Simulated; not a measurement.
Notes on Ba₂NaReO₆

```
Na Ba Re O
1.0
     0.00000    4.10168    4.10168
     4.10168    0.00000    4.10168
     4.10168    4.10168    0.00000
Na Ba Re O
1 2 1 6
Direct
  0.50000 0.50000 0.50000
  0.25000 0.25000 0.25000
  0.75000 0.75000 0.75000
  0.00000 0.00000 0.00000
  0.77600 0.22400 0.22400
  0.22400 0.77600 0.22400
  0.22400 0.77600 0.77600
  0.77600 0.22400 0.77600
  0.22400 0.22400 0.77600
  0.77600 0.77600 0.22400
```

The numbers come from plane-wave PAW DFT: PBE, no spin polarisation, 420 eV, 6×6×6 Γ-centred k points, fermi-dirac occupations (width 0.1 eV). Nothing was relaxed.

What does the stress say?

The pressure is 11.9 GPa (compression positive), so with the atoms held at these fractions the cell would first expand; the forces are large, so a full relaxation may end otherwise.

Is there a gap, and of what kind?

The gap is 2.30 eV, indirect (the least direct gap found is 2.34 eV). A semilocal functional usually gives too small a gap.

Give the Bader charges.

Bader charges in e: Ba +1.59, Na +0.86, Re +3.05, O -1.18. In the mean Re gives up most and O takes most.

Where is the largest force?

The largest is on O5 (and as large on other atoms): 1.87 eV/Å, components (1.87, 0.00, 0.00). It makes 180° with the line to a nearest neighbour, Re4 at 1.84 Å, pointing away from it.

Origin: a database entry at a rescaled volume. Caveats: no spin-orbit coupling, which can shift this gap by tenths of an eV; atoms or cell far from equilibrium.

Time and hardware: the run behind this (10 atoms in its input) took 1.7 min of wall time on one thread (processor not recorded). The program was a development build.
